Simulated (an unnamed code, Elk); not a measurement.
**Electric field gradients in HfS2**

```
Hf S
1.0
     3.63966    0.00000    0.00000
    -1.81983    3.15204    0.00000
     0.00000    0.00000    6.05556
Hf S
1 2
Direct
  0.00000 0.00000 0.00000
  0.66667 0.33333 0.76395
  0.33333 0.66667 0.23605
```

Atoms are numbered in the order listed.

Conventional cell: a = 3.640 Å, b = 3.640 Å, c = 6.056 Å, α = 90.00°, β = 90.00°, γ = 120.00°. Hf (atom 1) is surrounded by 6 S at 2.54 Å. S (atom 2) has 3 Hf at 2.54 Å as nearest neighbours.

Structure from Materials Project entry mp-985829 (possibly hypothetical), not relaxed further.

Levels of theory: DFT, r2SCAN, all-electron PAW with datasets made for the crystal, scalar-relativistic (unnamed code); DFT, PBE, all-electron APW+lo, Dirac cores, scalar-relativistic bands (Elk 11.2.3 with local patches); DFT, r2SCAN, PAW with the unnamed code's default frozen-core files, scalar-relativistic (unnamed code).

For the crystal-made all-electron datasets (AE datasets): a Γ-centred 8×8×4 k mesh, Fermi–Dirac smearing of 0.02 eV, cutoff 380 eV (chosen by the program for this cell), no spin polarisation. Elk uses a Γ-centred 9×9×5 k mesh, Fermi–Dirac smearing of 0.0272 eV, R·Kmax = 8 on the mean sphere radius, lmax = 10; local orbitals for empty d or f shells were added to the species files; no run of a second program bears this one out, and levels, gaps and moments can depend on Elk's basis and start. PAW takes a cutoff of 500 eV at this cell (files made with PBE, cores remade for this functional). The unnamed-code runs share mesh, smearing and spin set-up.

No spin–orbit coupling: at heavy atoms the gradients can be off by tens of per cent for that reason.

Vzz is the principal value of largest size of the traceless field-gradient tensor, in 10²¹ V/m², and η = (Vxx − Vyy)/Vzz with |Vzz| ≥ |Vyy| ≥ |Vxx|.

```csv
site,site symmetry,"Vzz (η), AE datasets r²SCAN","Vzz (η), Elk PBE","Vzz (η), PAW r²SCAN"
Hf1,-3m.,-1.07 (η = 0.00),-2.16 (η = 0.00),-0.86 (η = 0.00)
S2,3m.,-0.55 (η = 0.00),-0.57 (η = 0.00),-0.55 (η = 0.00)
```

The Cartesian tensor at Hf1 from AE datasets r²SCAN, in 10²¹ V/m²:

```
 0.53  0.00  0.00
 0.00  0.53  0.00
 0.00  0.00 -1.07
```

Q: Taking Q(S-33) = -0.0678 b, what quadrupole coupling constant follows at S2 from AE datasets r²SCAN?

A: Cq = eQVzz/h = 24.180 MHz × -0.0678 × (-0.55) = 0.902 MHz.

Wall-clock times with 3 atoms in the input: unnamed code (2 runs), 39 to 61 s each on one thread (processor not recorded). Some hosts were shared, and the unnamed code was a development build.
